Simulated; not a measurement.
Level of theory: DFT PBE, scalar-relativistic, plane waves, PAW. All cells share a 420 eV cutoff and Γ-centred k meshes spaced at most about 0.3 Å⁻¹ (2π included). No spin polarisation.

Each guess is relaxed in cell and atoms at zero pressure, on a coarse mesh first where it starts far from rest and then on a converged one. The steps can't lower the symmetry of the start, but it can rise. Energies are static (0 K, no zero-point motion).

This guess for KI isn't its lowest structure:

```cif
data_structure
_symmetry_space_group_name_H-M 'P 1'
_symmetry_Int_Tables_number 1
_cell_length_a 7.1913
_cell_length_b 7.1913
_cell_length_c 10.1701
_cell_angle_alpha 90.000
_cell_angle_beta 90.000
_cell_angle_gamma 90.000
_cell_volume 525.95
loop_
_atom_site_label
_atom_site_type_symbol
_atom_site_fract_x
_atom_site_fract_y
_atom_site_fract_z
_atom_site_occupancy
K1 K 0.50000 0.00000 0.75000 1
K2 K 0.00000 0.50000 0.25000 1
I1 I 0.00000 0.00000 0.00000 1
I2 I 0.50000 0.50000 0.00000 1
```

**Question.** Where does the relaxation end?

**Answer.** P4/nmm at 131.5 Å³/atom → P4/nmm at 110.0 Å³/atom. Conventional cell: a = 6.934 Å, c = 9.149 Å. K is surrounded by 4 I at 3.47 Å; I is surrounded by 4 K at 3.47 Å.

```yaml
crystal:
  lattice:
    - [6.93394, 0.00000, 0.00000]
    - [0.00000, 6.93394, 0.00000]
    - [0.00000, 0.00000, 9.14890]
  atoms:
    - { symbol: K, position: [0.50000, 0.00000, 0.99367] }
    - { symbol: K, position: [0.00000, 0.50000, 0.00633] }
    - { symbol: I, position: [0.00000, 0.00000, 0.00000] }
    - { symbol: I, position: [0.50000, 0.50000, 0.00000] }
```

**Question.** How far does this end lie above the lowest form of KI relaxed in the same way, and what is that form?

**Answer.** It lies 136 meV/atom above the lowest of the 7 forms computed, a structure that the Crystallography Open Database (COD) lists, of the rock salt type. Space group Fm-3m (No. 225), cubic, a = 7.178 Å. Around K lie 6 I at 3.59 Å; around I lie 6 K at 3.59 Å. That form has 46.2 Å³/atom and a gap of 3.86 eV on its mesh; the guess's end has 3.87 eV. Counting I atoms around K (those within 1.25 times the shortest such distance or 1.15 times the sum of covalent radii), the guess's end has K 4 and the lowest form has K 6.

No dispersion correction is applied, so the spacing and binding between layers, chains or molecules are poorly described (P4/nmm), and this can change margins and order among such cells. Spin–orbit coupling, which can matter for I, is left out. Kohn–Sham gaps at this level usually fall short of measured ones. The missing spin–orbit coupling can work the other way here. Some structure types and database cells were kept out of the candidates from the start, so a known form may be missing.
